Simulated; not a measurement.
Space group Fm-3m (No. 225). a = 6.052 Å, b = 6.052 Å, c = 6.052 Å, α = 90.00°, β = 90.00°, γ = 90.00°
| atom | site | symmetry | x | y | z |
| --- | --- | --- | --- | --- | --- |
| Cu | 4b | m-3m | 0.5000 | 0.0000 | 0.0000 |
| Cu | 8c | -43m | 0.2500 | 0.2500 | 0.7500 |
| Sn | 4a | m-3m | 0.0000 | 0.0000 | 0.0000 |

Equation of state of this Cu3Sn structure (not necessarily the ground state), with shape and atoms relaxed at each volume where symmetry leaves them free. It has no gap at any of these volumes. The calculation used DFT PBEsol, scalar-relativistic, plane waves, PAW.

Settings: cutoff 420 eV, Γ-centred mesh 12×12×12 on the computed 4-atom cell, Gaussian smearing of 0.10 eV; no spin polarisation.

```csv
V (Å³/atom),E − E(largest V) (meV/atom),P (GPa)
13.023,4.78,9.47
13.439,-12.75,4.30
13.855,-18.06,0.01
14.270,-13.22,-3.55
14.686,0.00,-6.49
```

Question: Fit a third-order Birch–Murnaghan equation to E(V).

Answer: V0 = 13.85 Å³/atom, B0 = 130 GPa, B0' = 5.3.

Time and hardware: 5 of the runs behind this (inputs of 4 atoms) needed 7.3 to 50 s of wall time each (median 12 s), on one thread of Arm Neoverse V2 or Intel Xeon Platinum 8488C (Sapphire Rapids). The hosts were shared, so the times are rough. The program was a development build.
